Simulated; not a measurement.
# CdI2 (P-3m1): notebook

Runs on CdI2. Level: PBEsol. Tasks: single point, equation of state.

All numbers are computed with an electronic-structure code; they aren't measurements. Logs are shortened: lines on timing, memory, paths and dates and some standing lists are left out, and cuts for length are marked.

## 1. Starting point

It takes space group P-3m1 (No. 164, trigonal). The conventional cell has a = 4.244 Å, b = 4.244 Å, c = 6.859 Å, α = 90.00°, β = 90.00°, γ = 120.00°. I (site symmetry 3m) has 3 Cd at 2.99 Å as nearest neighbours. Cd (site symmetry -3m) has 6 I at 2.99 Å as nearest neighbours.

## 2. Single point, PBEsol, 33.52 Å³/atom (volume scaled by 0.94)

Input file input.yaml:

```yaml
crystal:
  lattice:
    - [4.1573634454, 0.0, 0.0]
    - [-2.0786817227, 3.6003823565, 0.0]
    - [0.0, 0.0, 6.7189811197]
  atoms:
    - { symbol: I, position: [0.6666666667, 0.3333333333, 0.7508] }
    - { symbol: I, position: [0.3333333333, 0.6666666667, 0.2492] }
    - { symbol: Cd, position: [0.0, 0.0, 0.0] }
kpoints:
  mp_grid: { grid: [7, 7, 4] }
scf:
  occupations: { method: fermi_dirac, width: 0.05 }
hamiltonian:
  xc: pbesol
  pseudopotentials: { kind: all_electron, lapw: { basis_error: 0.002 } }
output:
  forces: true
  stress: true
  eigenvalues: true
```

Potentials or basis: all-electron LAPW, scalar-relativistic.

Started as:

```bash
$ dft run input.yaml --threads 2 --pin off --max-ram 6144MiB --backend cpu --events-out ev --progress --plain --runs-dir out
```

The log of the run:

```text
Warning: RAYON_NUM_THREADS=2 ignored (pool sized by the plan → 2); use --threads N
LAPW: plane waves up to 7.372 Å⁻¹, error target 2.0e-3 eV per atom; small_component_spin mean_spin; Cd in spheres of 1.490 Å, 20 of its electrons in bands, Dirac shells []; I in spheres of 1.437 Å, 25 of its electrons in bands, Dirac shells [] (how accurate: hamiltonian.pseudopotentials.lapw.basis_error, Limitations)
Engine: dft, aarch64-unknown-linux-gnu
Pseudopotentials: kind: all_electron
Pseudopotential: I, LAPW, valence charge 25, lapw/all_electron/scalar/gaussian/I, Koelling and Harmon's equation, gaussian nucleus
Pseudopotential: Cd, LAPW, valence charge 20, lapw/all_electron/scalar/gaussian/Cd, Koelling and Harmon's equation, gaussian nucleus
Functional definition: PBEsol
  exchange = pbesol_x
  correlation = pbesol_c
Crystal: 3 atoms, lattice volume = 100.570 Å³
Basis set: ecut = 207.0351656278324 eV, 687 PW (Γ), exchange–correlation at level 2
Bands: 42, of which v1, the nominal top of the filled ones, is band 35 counted from 1 (34 counted from 0)
Symmetry: 12 space group operations
Space group: P-3m1 (ITA 164), of the structure as read, at distance tolerance 4.7e-5 Å
k-points: 28 of 196
Non-local potential: I, projectors of the file, none
Non-local potential: Cd, projectors of the file, none
Initial density: superposition of atomic densities (chi_scale 0.1, normalization cell, long waves kept (reshape's long-wave potential 0.23 eV rms))
Initial wavefunctions: plane waves of lowest kinetic energy (no species holds an atomic orbital)
Functional: x = pbesol(κ = 0.804, μ = 0.12345679012345678), c = pbesol(β = 0.046)
iter 1 solved again at ethr=9.78e-4 eV; its pass at ethr=1.00e-1 eV (dr2=6.85e-1 eV) is discarded
SCF iter   1: F=—  HF=-539289.594970 eV  |F-HF|=—  |Δ(HF+E_count)|=         —  Δρ=1.60e-2  dr2=6.85e-1  ethr=9.78e-4  ⟨swp⟩=2.2  Hψ=7526  notcnv=0
preconditioner: auto → Resta (q_TF=auto, 2.568 Å⁻¹)  ε∞=3.6  [insulator: Δε(μ)=2.747 eV  Ē_g=11.801 eV  σ=0.050 eV  W_gap=1.00  n_scr=34 (ndim 8)  ℏωp=18.9 eV  f_vac=0.165  D(μ)=0.00/eV (n_scr^D=0)  ε∞_Penn≈3.6]
SCF iter   2: F=—  HF=-539289.332488 eV  |F-HF|=—  |Δ(HF+E_count)|=   2.62e-1  Δρ=7.46e-3  dr2=9.85e-2  ethr=9.78e-4  ⟨swp⟩=3.0  Hψ=3684  notcnv=0
SCF iter   3: F=—  HF=-539289.308947 eV  |F-HF|=—  |Δ(HF+E_count)|=   2.35e-2  Δρ=4.23e-3  dr2=3.35e-2  ethr=1.41e-4  ⟨swp⟩=2.0  Hψ=3419  notcnv=0
iter 4 solved again at ethr=3.97e-6 eV; its pass at ethr=4.79e-5 eV (dr2=2.78e-3 eV) is discarded
SCF iter   4: F=—  HF=-539289.301178 eV  |F-HF|=—  |Δ(HF+E_count)|=   7.77e-3  Δρ=1.31e-3  dr2=2.78e-3  ethr=3.97e-6  ⟨swp⟩=2.0  Hψ=5875  notcnv=0
SCF iter   5: F=—  HF=-539289.301412 eV  |F-HF|=—  |Δ(HF+E_count)|=   2.34e-4  Δρ=2.49e-4  dr2=1.02e-4  ethr=3.97e-6  ⟨swp⟩=2.0  Hψ=3416  notcnv=0
SCF iter   6: F=—  HF=-539289.301421 eV  |F-HF|=—  |Δ(HF+E_count)|=   8.83e-6  Δρ=9.82e-5  dr2=2.11e-5  ethr=1.45e-7  ⟨swp⟩=2.0  Hψ=3416  notcnv=0
SCF iter   7: F=—  HF=-539289.301418 eV  |F-HF|=—  |Δ(HF+E_count)|=   3.08e-6  Δρ=3.07e-5  dr2=1.26e-6  ethr=3.02e-8  ⟨swp⟩=2.0  Hψ=3416  notcnv=0
SCF iter   8: F=-539289.301419 eV  HF=-539289.301419 eV  |F-HF|=1.46e-8  |Δ(HF+E_count)|=   5.10e-7  Δρ=4.95e-6  dr2=6.03e-8  ethr=1.80e-9  ⟨swp⟩=3.0  Hψ=3488  notcnv=0
SCF 1 converged in 8 iterations: F = -539289.301419 eV  dr2 = 6.03e-8
SCF converged after 8 iterations
Free energy (F): -539289.301419 eV
Harris-Foulkes:  -539289.301419 eV  (|F-HF|=1.46e-8)
Internal energy: -539289.301419 eV  (E = F + TS)
E sigma→0 (E₀):  -539289.301419 eV
Fermi energy:    9.760636 eV
--- Per-component energies (eV) ---
  E_band       = -3149.062052
  E_kinetic    = 569079.802899
  E_xc         = -13856.954933
  E_electrostatic = -1094512.149385  (all electrons and nuclei)
  E_smearing   = -0.000000  (= −TS)
  E_closure    = 0.000000  (closes the sum)
  E_atoms      = -539282.974215  (free atoms, spherical and without spin; not in F)
  Σ components = -539289.301419   (vs F -539289.301419, Δ=0.00e0)
  Basis errors (estimates in eV, not in F): energy 8.3e-4 per atom: plane waves 7.8e-4 (4.4e-4 summed), levels above the bands 1.1e-65, relativity 3.9e-8, radial functions 5.4e-5, core shells 6.5e-8; eigenvalues (radial functions only) 1.3e-5; not estimated: angular momenta, meshes, grids; target (lapw.basis_error) 2.0e-3; muffin-tin radii Cd 1.490 Å, I 1.437 Å
--- Forces (eV/Å), atoms counted from 1 ---
  atom   1  I      0.00000000    -0.00000000    -0.27706501
  atom   2  I      0.00000000     0.00000000     0.27706501
  atom   3  Cd    -0.00000000    -0.00000000     0.00000000
  max |Σ_I F_I| component: 5.26e-31 eV/Å
--- Stress (GPa, compression-positive) ---
        1.966202       0.000000      -0.000000
        0.000000       1.966202       0.000000
       -0.000000       0.000000       2.063726
  P = ⅓ Tr σ = 1.9987 GPa (19.987 kbar)
--- Band table (eV; the first three rows and the last of 28) ---
  k-point 0: bands = ["-165.3586", "-165.3586", "-112.4293", "-112.4293", "-112.4293", "-112.4293", "-112.4139", "-112.4139", "-92.8788", "-53.9853", "-53.9853", "-53.9791", "-35.3517", "-35.3517", "-35.3517", "-35.3517", "-35.3394", "-35.3394", "-35.3386", "-35.3386", "-35.3335", "-35.3332", "-3.9547", "-3.1053", "0.8257", "0.8257", "0.9578", "1.0744", "1.0744", "4.4505", "8.1714", "8.1714", "8.3714", "8.3772", "8.3772", "11.1271", "12.8127", "14.8261", "14.8261", "16.8976", "17.7566", "17.7566"]
  k-point 1: bands = ["-165.3586", "-165.3586", "-112.4293", "-112.4293", "-112.4293", "-112.4293", "-112.4139", "-112.4139", "-92.8788", "-53.9853", "-53.9853", "-53.9791", "-35.3517", "-35.3517", "-35.3517", "-35.3517", "-35.3393", "-35.3393", "-35.3387", "-35.3387", "-35.3335", "-35.3332", "-3.8754", "-3.2194", "0.8260", "0.8260", "0.9676", "1.0743", "1.0743", "4.7922", "7.5676", "8.0874", "8.0874", "8.4764", "8.4764", "11.7970", "12.8732", "14.7061", "14.7061", "16.7227", "17.0845", "17.3210"]
  k-point 2: bands = ["-165.3586", "-165.3586", "-112.4293", "-112.4293", "-112.4293", "-112.4293", "-112.4139", "-112.4139", "-92.8788", "-53.9853", "-53.9853", "-53.9791", "-35.3517", "-35.3517", "-35.3517", "-35.3517", "-35.3392", "-35.3392", "-35.3389", "-35.3389", "-35.3334", "-35.3334", "-3.7561", "-3.3727", "0.8262", "0.8262", "0.9767", "1.0743", "1.0743", "5.3461", "6.6947", "8.0337", "8.0337", "8.5455", "8.5455", "12.3741", "12.9099", "14.5967", "14.5967", "16.2745", "16.8929", "17.0556"]
  k-point 27: bands = ["-165.3586", "-165.3586", "-112.4293", "-112.4293", "-112.4293", "-112.4293", "-112.4139", "-112.4139", "-92.8788", "-53.9856", "-53.9855", "-53.9791", "-35.3514", "-35.3513", "-35.3511", "-35.3511", "-35.3393", "-35.3392", "-35.3392", "-35.3391", "-35.3329", "-35.3329", "-3.1046", "-3.0880", "0.9864", "1.0170", "1.0865", "1.1322", "1.1648", "4.4621", "5.4490", "5.7263", "6.2139", "8.1444", "8.2473", "12.0804", "13.8774", "14.1794", "15.6559", "16.1206", "17.1461", "17.1570"]
```

Wall time 9.5 s (2 threads of Arm Neoverse V2, shared host); peak memory 0.36 GiB.

Results:

```yaml
Free_energy: -539289.3014 eV
Pressure: 2.0 GPa
Largest_force: 0.277 eV/Å
Band_gap_on_the_k_mesh: 2.38 eV, indirect (least direct gap 2.71 eV)
```

Caveat: spin-orbit coupling is left out, which moves the levels of the heavy elements; an odd mesh through Γ misses points on the zone boundary, where band edges often lie; this functional lacks dispersion, which binds the layers, so the pressure and a relaxed spacing across them are unreliable.

## 3. Single point, PBEsol, 34.24 Å³/atom (volume scaled by 0.96)

Changes to input.yaml since step 2:

```diff
@@ -2,5 +2,5 @@
   lattice:
-    - [4.1573634454, 0.0, 0.0]
-    - [-2.0786817227, 3.6003823565, 0.0]
-    - [0.0, 0.0, 6.7189811197]
+    - [4.1866416174, 0.0, 0.0]
+    - [-2.0933208087, 3.6257379972, 0.0]
+    - [0.0, 0.0, 6.7662994471]
   atoms:
```

Potentials or basis: all-electron LAPW, scalar-relativistic.

Started as:

```bash
$ dft run input.yaml --threads 2 --pin off --max-ram 6144MiB --backend cpu --events-out ev --progress --plain --runs-dir out
```

Run time: 8.9 s. Hardware: 2 threads of Arm Neoverse V2, shared host; peak memory 0.36 GiB.

Results (log left out):

```yaml
Free_energy: -539289.3221 eV
Pressure: 1.1 GPa
Largest_force: 0.142 eV/Å
Band_gap_on_the_k_mesh: 2.37 eV, indirect (least direct gap 2.67 eV)
```

Caveat: spin-orbit coupling is left out, which moves the levels of the heavy elements; an odd mesh through Γ misses points on the zone boundary, where band edges often lie; this functional lacks dispersion, which binds the layers, so the pressure and a relaxed spacing across them are unreliable.

## 4. Single point, PBEsol, 34.95 Å³/atom (volume scaled by 0.98)

Changes to input.yaml since step 3:

```diff
@@ -2,5 +2,5 @@
   lattice:
-    - [4.1866416174, 0.0, 0.0]
-    - [-2.0933208087, 3.6257379972, 0.0]
-    - [0.0, 0.0, 6.7662994471]
+    - [4.2155159203, 0.0, 0.0]
+    - [-2.1077579601, 3.6507438771, 0.0]
+    - [0.0, 0.0, 6.8129650559]
   atoms:
```

Started as:

```bash
$ dft run input.yaml --threads 2 --pin off --max-ram 6144MiB --backend cpu --events-out ev --progress --plain --runs-dir out
```

It took 9.3 s on 2 threads of Arm Neoverse V2, shared host; peak memory 0.35 GiB.

Results (log left out):

```yaml
Free_energy: -539289.3313 eV
Pressure: 0.3 GPa
Largest_force: 0.018 eV/Å
Band_gap_on_the_k_mesh: 2.36 eV, indirect (least direct gap 2.59 eV)
```

Caveat: spin-orbit coupling is left out, which moves the levels of the heavy elements; an odd mesh through Γ misses points on the zone boundary, where band edges often lie; this functional lacks dispersion, which binds the layers, so the pressure and a relaxed spacing across them are unreliable.

## 5. Single point, PBEsol, 35.66 Å³/atom

Changes to input.yaml since step 4:

```diff
@@ -2,5 +2,5 @@
   lattice:
-    - [4.2155159203, 0.0, 0.0]
-    - [-2.1077579601, 3.6507438771, 0.0]
-    - [0.0, 0.0, 6.8129650559]
+    - [4.244, 0.0, 0.0]
+    - [-2.122, 3.6754118137, 0.0]
+    - [0.0, 0.0, 6.859]
   atoms:
```

Started as:

```bash
$ dft run input.yaml --threads 2 --pin off --max-ram 6144MiB --backend cpu --events-out ev --progress --plain --runs-dir out
```

Wall time 8.9 s (2 threads of Arm Neoverse V2, shared host); peak memory 0.36 GiB.

The run converged. Its results:

* Free energy: -539289.3306 eV
* Pressure: -0.4 GPa
* Largest force: 0.095 eV/Å
* Band gap on the k mesh: 2.34 eV, indirect (least direct gap 2.51 eV)

Caveat: spin-orbit coupling is left out, which moves the levels of the heavy elements; an odd mesh through Γ misses points on the zone boundary, where band edges often lie; this functional lacks dispersion, which binds the layers, so the pressure and a relaxed spacing across them are unreliable.

## 6. Single point, PBEsol, 36.38 Å³/atom (volume scaled by 1.02)

Changes to input.yaml since step 5:

```diff
@@ -2,5 +2,5 @@
   lattice:
-    - [4.244, 0.0, 0.0]
-    - [-2.122, 3.6754118137, 0.0]
-    - [0.0, 0.0, 6.859]
+    - [4.2721067794, 0.0, 0.0]
+    - [-2.1360533897, 3.6997529987, 0.0]
+    - [0.0, 0.0, 6.9044251649]
   atoms:
```

Potentials or basis: all-electron LAPW, scalar-relativistic.

Started as:

```bash
$ dft run input.yaml --threads 2 --pin off --max-ram 6144MiB --backend cpu --events-out ev --progress --plain --runs-dir out
```

Wall time 8.8 s (2 threads of Arm Neoverse V2, shared host); peak memory 0.36 GiB.

Results (log left out):

```
Free energy            : -539289.3211 eV
Pressure               : -1.0 GPa
Largest force          : 0.198 eV/Å
Band gap on the k mesh : 2.31 eV, indirect (least direct gap 2.44 eV)
```

Caveat: spin-orbit coupling is left out, which moves the levels of the heavy elements; an odd mesh through Γ misses points on the zone boundary, where band edges often lie; this functional lacks dispersion, which binds the layers, so the pressure and a relaxed spacing across them are unreliable.

## 7. Single point, PBEsol, 37.09 Å³/atom (volume scaled by 1.04)

Changes to input.yaml since step 6:

```diff
@@ -2,5 +2,5 @@
   lattice:
-    - [4.2721067794, 0.0, 0.0]
-    - [-2.1360533897, 3.6997529987, 0.0]
-    - [0.0, 0.0, 6.9044251649]
+    - [4.2998485098, 0.0, 0.0]
+    - [-2.1499242549, 3.723778042, 0.0]
+    - [0.0, 0.0, 6.9492603508]
   atoms:
```

Started as:

```bash
$ dft run input.yaml --threads 2 --pin off --max-ram 6144MiB --backend cpu --events-out ev --progress --plain --runs-dir out
```

Wall time 8.6 s (2 threads of Arm Neoverse V2, shared host); peak memory 0.36 GiB.

It converged, with:

```yaml
Free_energy: -539289.3038 eV
Pressure: -1.6 GPa
Largest_force: 0.293 eV/Å
Band_gap_on_the_k_mesh: 2.25 eV, indirect (least direct gap 2.37 eV)
```

Caveat: spin-orbit coupling is left out, which moves the levels of the heavy elements; an odd mesh through Γ misses points on the zone boundary, where band edges often lie; this functional lacks dispersion, which binds the layers, so the pressure and a relaxed spacing across them are unreliable.

## 8. Single point, PBEsol, 37.80 Å³/atom (volume scaled by 1.06)

Changes to input.yaml since step 7:

```diff
@@ -2,5 +2,5 @@
   lattice:
-    - [4.2998485098, 0.0, 0.0]
-    - [-2.1499242549, 3.723778042, 0.0]
-    - [0.0, 0.0, 6.9492603508]
+    - [4.3272368184, 0.0, 0.0]
+    - [-2.1636184092, 3.7474970129, 0.0]
+    - [0.0, 0.0, 6.993524349]
   atoms:
```

Started as:

```bash
$ dft run input.yaml --threads 2 --pin off --max-ram 6144MiB --backend cpu --events-out ev --progress --plain --runs-dir out
```

It took 9.1 s on 2 threads of Arm Neoverse V2, shared host; peak memory 0.35 GiB.

It converged, with:

* Free energy: -539289.2795 eV
* Pressure: -2.0 GPa
* Largest force: 0.381 eV/Å
* Band gap on the k mesh: 2.19 eV, indirect (least direct gap 2.31 eV)

Caveat: spin-orbit coupling is left out, which moves the levels of the heavy elements; an odd mesh through Γ misses points on the zone boundary, where band edges often lie; this functional lacks dispersion, which binds the layers, so the pressure and a relaxed spacing across them are unreliable.

## 9. Equation of state, PBEsol

Potentials or basis: all-electron LAPW, scalar-relativistic.

No new run: the results of the series are fitted here.

What came out:

| Item | Value |
| --- | --- |
| Equilibrium volume | 35.25 Å³/atom |
| Bulk modulus at fixed shape and positions | 35 GPa |
| Pressure derivative of the bulk modulus | 5.1 |

Energy against volume, from the lowest point:
```csv
volume (Å³/atom),energy (meV/atom)
33.523,9.97
34.237,3.09
34.950,0.00
35.663,0.23
36.377,3.41
37.090,9.19
37.803,17.27
```

Caveat: the cell was scaled at fixed shape and fractional positions, which overstates the stiffness of a crystal with free parameters, most of all of layers and chains; this functional lacks dispersion, which binds the layers, so the pressure and a relaxed spacing across them are unreliable. Spin-orbit coupling is left out, which matters for the levels of I.

## 10. For comparison

An earlier run on the cell as given: functional PBE; potentials or basis all-electron LAPW, scalar-relativistic; cutoff 213 eV (chosen from the basis error); basis error allowed 0.001 eV/atom; k mesh 7 × 7 × 4; occupations fermi-dirac, width 0.05 eV; no spin polarisation.

* Pressure: 1.9 GPa
* Largest force: 0.122 eV/Å
* Band gap on the k mesh: 2.42 eV, indirect (least direct gap 2.63 eV)
* Loewdin charges: I -0.47; Cd +1.18 e
